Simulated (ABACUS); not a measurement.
**BiSb under changes of volume**

One of the cells (34.126 Å³/atom); the others are scaled copies at fixed shape and fractional positions:

```
Bi Sb
1.0
     2.22630    1.28535    3.97515
    -2.22630    1.28535    3.97515
     0.00000   -2.57070    3.97515
Bi Sb
1 1
Direct
  0.23197 0.23197 0.23197
  0.76803 0.76803 0.76803
```

The cell comes from a database or a generator and needn't be the stable form of this composition.

| Quantity | Value |
| --- | --- |
| Program | ABACUS 3.10.1 |
| Functional | PBE |
| Potentials or basis | PseudoDojo NC SR 0.4.1 PBE standard |
| Cutoff | 1102 eV |
| Density cutoff | 4408 eV |
| Basis | plane waves |
| k mesh | 7 × 7 × 7 |
| Occupations | fermi-dirac, width 0.05 eV |
| Spin | no spin polarisation |

```tsv
volume (Å³/atom)	energy over the lowest point (meV/atom)	pressure (GPa)	gap on the mesh (eV)	largest force (eV/Å)
32.078	?	?	?	?
32.761	17.41	3.0	0.30	0.374
33.443	7.02	1.8	0.30	0.259
34.126	1.38	0.8	0.29	0.152
34.808	0.00	-0.2	0.28	0.051
35.491	2.44	-1.0	0.28	0.043
36.173	8.30	-1.8	0.27	0.131
```

**Question.** What does the run at 32.078 Å³/atom give?

**Answer.** Energy over the lowest point 33.13 meV/atom; pressure 4.3 GPa; gap on the mesh 0.31 eV; largest force 0.497 eV/Å.

Worked out: A Birch-Murnaghan fit of order 3 (a polynomial in V^(-2/3)) to the other rows has its minimum at 34.70 Å³/atom with B0 = V·E''(V) = 46 GPa and B' = 4.6 at fixed shape and positions, which overstates the stiffness. It gives 33.13 meV/atom at 32.078 Å³/atom, against the run's 33.13, and -dE/dV = 4.4 GPa, against 4.3. A straight line through the other rows of the gap, of slope -0.317 eV per unit of ln V, extrapolates to 0.31 eV, against the run's 0.31.

Energies are extrapolated to zero smearing.

Caveats: spin-orbit coupling is left out, which as a rule narrows the gap of such compounds by several tenths of an eV; an odd mesh through Γ misses points on the zone boundary, where band edges often lie.

Timing: 7 timed runs behind this (PBE equation of state; inputs of 2 atoms) took 17 s of wall time each, on 4 MPI ranks of Intel Xeon Platinum 8488C (Sapphire Rapids). Launch command: `OMP_NUM_THREADS=1 mpirun -np 4 abacus > log`. The hosts were shared with other jobs.
